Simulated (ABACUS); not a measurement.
**ScB2 under changes of volume**

One of the cells (10.083 Å³/atom); the others are scaled copies at fixed shape and fractional positions:

```
CELL_PARAMETERS angstrom
3.15000 0.00000 0.00000
-1.57500 2.72798 0.00000
0.00000 0.00000 3.52000
ATOMIC_POSITIONS crystal
Sc 0.00000 0.00000 0.00000
B 0.66667 0.33333 0.50000
B 0.33333 0.66667 0.50000
```

```yaml
Program: ABACUS 3.10.1
Functional: PBE
Potentials_or_basis: PseudoDojo NC SR 0.4.1 PBE standard
Cutoff: 1361 eV
Density_cutoff: 5442 eV
Basis: DZP LCAO (the cutoffs set its grid)
k_mesh: 10 × 10 × 8
Occupations: fermi-dirac, width 0.05 eV
Spin: no spin polarisation
```

```tsv
volume (Å³/atom)	energy over the lowest point (meV/atom)	pressure (GPa)
9.478	22.73	13.0
9.679	9.51	8.1
9.881	2.11	3.7
10.083	0.00	-0.3
10.284	2.71	-3.9
10.486	?	?
10.688	20.81	-10.2
```

Task: What does the run at 10.486 Å³/atom give?

Result: Energy over the lowest point 9.77 meV/atom; pressure -7.2 GPa.

Worked out: A Birch-Murnaghan fit of order 3 (a polynomial in V^(-2/3)) to the other rows has its minimum at 10.07 Å³/atom with B0 = V·E''(V) = 192 GPa and B' = 3.9 at fixed shape and positions, which overstates the stiffness. It gives 9.78 meV/atom at 10.486 Å³/atom, against the run's 9.77, and -dE/dV = -7.2 GPa, against -7.2.

Energies are extrapolated to zero smearing.

Caveats: the atomic orbitals were generated for these runs and aren't a published set; the basis of atomic orbitals isn't converged, which shifts pressures, moduli and gaps.

Time and hardware: 7 timed runs behind this (PBE equation of state; inputs of 3 atoms) took 9.4 to 11 s of wall time each (median 10 s), on 4 MPI ranks of Intel Xeon at 2.8 GHz (Skylake/Cascade Lake). Launch command: `OMP_NUM_THREADS=1 mpirun -np 4 abacus > log`. The hosts were shared with other jobs, which can slow a run.
